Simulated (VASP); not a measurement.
Input of a VASP 6.6.1 run:

INCAR

```
  PREC = Accurate
  ENCUT = 600
  EDIFF = 1E-7
  ISMEAR = -1
  SIGMA = 0.05
  LREAL = False
  LASPH = True
  NELM = 60
  ALGO = Normal
  ISIF = 2
  LWAVE = False
  LCHARG = False
  GGA = PE
```

KPOINTS

```
regular mesh
0
Gamma
  8 8 8
```

POSCAR

```
HgS
1.0
    0.0000000000      2.9258500000      2.9258500000
    2.9258500000      0.0000000000      2.9258500000
    2.9258500000      2.9258500000      0.0000000000
Hg S
1 1
Direct
    0.0000000000      0.0000000000      0.0000000000
    0.7500000000      0.7500000000      0.7500000000
```

Contents of KPOINTS_OPT:

```
path GXWKGLUWLK,UX
20
line-mode
reciprocal
 0.0000000000  0.0000000000  0.0000000000  G
 0.5000000000  0.0000000000  0.5000000000  X

 0.5000000000  0.0000000000  0.5000000000  X
 0.5000000000  0.2500000000  0.7500000000  W

 0.5000000000  0.2500000000  0.7500000000  W
 0.3750000000  0.3750000000  0.7500000000  K

 0.3750000000  0.3750000000  0.7500000000  K
 0.0000000000  0.0000000000  0.0000000000  G

 0.0000000000  0.0000000000  0.0000000000  G
 0.5000000000  0.5000000000  0.5000000000  L

 0.5000000000  0.5000000000  0.5000000000  L
 0.6250000000  0.2500000000  0.6250000000  U

 0.6250000000  0.2500000000  0.6250000000  U
 0.5000000000  0.2500000000  0.7500000000  W

 0.5000000000  0.2500000000  0.7500000000  W
 0.5000000000  0.5000000000  0.5000000000  L

 0.5000000000  0.5000000000  0.5000000000  L
 0.3750000000  0.3750000000  0.7500000000  K

 0.6250000000  0.2500000000  0.6250000000  U
 0.5000000000  0.0000000000  0.5000000000  X
```

Potentials or basis: VASP PAW PBE potentials, release 64 (Hg_sv_GW, S_GW).

Launch:

```bash
$ cat potpaw_PBE.64/Hg_sv_GW/POTCAR potpaw_PBE.64/S_GW/POTCAR > POTCAR
$ mpirun -np 1 vasp_std > vasp.out
```

**Question.** What does it give for the pressure?

**Answer.** 4.3 GPa.

**Question.** Estimate the band gap along the path.

**Answer.** None (metal or under the smearing width).

Levels at the corners of the path, in eV from the Fermi level:
| point | band 11 | band 12 | band 13 | band 14 | band 15 | band 16 |
| --- | --- | --- | --- | --- | --- | --- |
| Γ | -0.51 | -0.06 | -0.06 | -0.06 | 5.95 | 5.95 |
| X | -4.92 | -2.39 | -2.39 | 3.17 | 3.38 | 8.45 |
| X | -4.92 | -2.39 | -2.39 | 3.17 | 3.38 | 8.45 |
| W | -5.21 | -2.88 | -2.38 | 3.76 | 5.25 | 6.70 |
| W | -5.21 | -2.88 | -2.38 | 3.76 | 5.25 | 6.70 |
| K | -5.17 | -2.93 | -1.94 | 3.28 | 4.65 | 8.06 |
| K | -5.17 | -2.93 | -1.94 | 3.28 | 4.65 | 8.06 |
| Γ | -0.51 | -0.06 | -0.06 | -0.06 | 5.95 | 5.95 |
| Γ | -0.51 | -0.06 | -0.06 | -0.06 | 5.95 | 5.95 |
| L | -5.58 | -1.03 | -1.03 | 1.55 | 6.69 | 6.69 |
| L | -5.58 | -1.03 | -1.03 | 1.55 | 6.69 | 6.69 |
| U | -5.17 | -2.93 | -1.94 | 3.28 | 4.65 | 8.06 |
| U | -5.17 | -2.93 | -1.94 | 3.28 | 4.65 | 8.07 |
| W | -5.21 | -2.88 | -2.38 | 3.76 | 5.25 | 6.70 |
| W | -5.21 | -2.88 | -2.38 | 3.76 | 5.25 | 6.70 |
| L | -5.58 | -1.03 | -1.03 | 1.55 | 6.69 | 6.69 |
| L | -5.58 | -1.03 | -1.03 | 1.55 | 6.69 | 6.69 |
| K | -5.17 | -2.93 | -1.94 | 3.28 | 4.65 | 8.07 |
| U | -5.17 | -2.93 | -1.94 | 3.28 | 4.65 | 8.06 |
| X | -4.92 | -2.39 | -2.39 | 3.17 | 3.38 | 8.45 |

Caveat: spin-orbit coupling is left out, which moves the levels of the heavy elements.

The PBE band structure behind this (2 atoms in its input) took 6.4 min on one MPI rank of AMD EPYC 7R43 (Zen 3). The host was shared, so the time is rough.
